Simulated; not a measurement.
A crystal relaxed with r2SCAN+rVV10 in a PAW code has space group R-3m:H (No. 166) and a = 3.833 Å, c = 17.462 Å.

```
atom  site       x       y       z
  Xx    3a  0.0000  0.0000  0.0000
  Cl    6c  0.3333  0.6667  0.9178
```

The r2SCAN gap is indirect, 4.16 eV (F to Γ), below the direct gap of 4.38 eV at Γ. With HSE06 the valence top lies at F and the conduction bottom at Γ, 4.92 eV higher; the smallest vertical gap, at Γ, is 5.13 eV. Meshes: r2SCAN 8×8×8, HSE06 6×6×6. r2SCAN's ε∞ is 3.5 along x and y, 2.9 along z.

Q: Which element is Xx?
A. Hg
B. Mg
C. Cd
D. Zn

A: C. Xx is Cd: a 3-atom cell of CdCl2 started from a crystallographic database. Around Cd lie 6 Cl at 2.64 Å; around Cl lie 3 Cd at 2.64 Å.

No spin polarisation and no zero-point or thermal motion.

The runs are scalar-relativistic, without spin-orbit coupling.

Cost: 8 timed runs behind this (inputs of 3 atoms) needed 3.8 s to 3.8 min of wall time each (median 34 s), on 2 threads of Intel Xeon Platinum 8488C (Sapphire Rapids). The hosts were shared, and the program was a development build.
